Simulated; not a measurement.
**How far is PAW off for ScCuO₂?**

```
Sc Cu O
1.0
     1.60237    0.92513    5.67728
    -1.60237    0.92513    5.67728
     0.00000   -1.85026    5.67728
Sc Cu O
1 1 2
Direct
  0.50000 0.50000 0.50000
  0.00000 0.00000 0.00000
  0.10520 0.10520 0.10520
  0.89480 0.89480 0.89480
```

Atom numbers follow the list: Sc1, Cu2, O3, O4.

The geometry is COD entry 1539824, unchecked; take it as a test cell. The listed cell was then made from it by scaling, straining or moving an atom.

Levels of theory: DFT, PBEsol, PAW with the program's default frozen-core files, scalar-relativistic; DFT, PBEsol, all-electron LAPW, scalar-relativistic.

For PAW: a Γ-centred 12×12×12 k mesh, Fermi–Dirac smearing of 0.05 eV, cutoff 420 eV, no spin polarisation; the PAW files were made with PBE, and the program remakes their frozen cores for this functional. LAPW targets a basis error of 1 meV/atom. The runs share mesh, smearing and spin set-up. Plane-wave (PAW) pressures include the program's estimate of the Pulay term.

Stress and pressure are positive in compression.

The change that made this cell: volume scaled by 0.99.

PAW results:

```csv
quantity,PAW
pressure (GPa),-1.38
stress xx (GPa),-2.17
stress zz (GPa),0.20
"force on O3, z (eV/Å)",0.799
band gap (eV),2.074
```

Q: What does all-electron LAPW give for the same quantities?

A: 
| quantity | LAPW |
| --- | --- |
| pressure (GPa) | -1.34 |
| stress xx (GPa) | -2.15 |
| stress zz (GPa) | 0.30 |
| force on O3, z (eV/Å) | 0.804 |
| band gap (eV) | 2.067 |

Timing: of two timed runs behind this (inputs of 4 atoms), the shorter took 15 s of wall time and the longer 3.2 min, on one thread of Arm Neoverse V2. Launch command: `dft run input.yaml --threads 1 --pin off --max-ram 4096MiB --backend cpu --events-out ev --progress --plain --runs-dir out`. The hosts were shared with other jobs. The program was a development build.
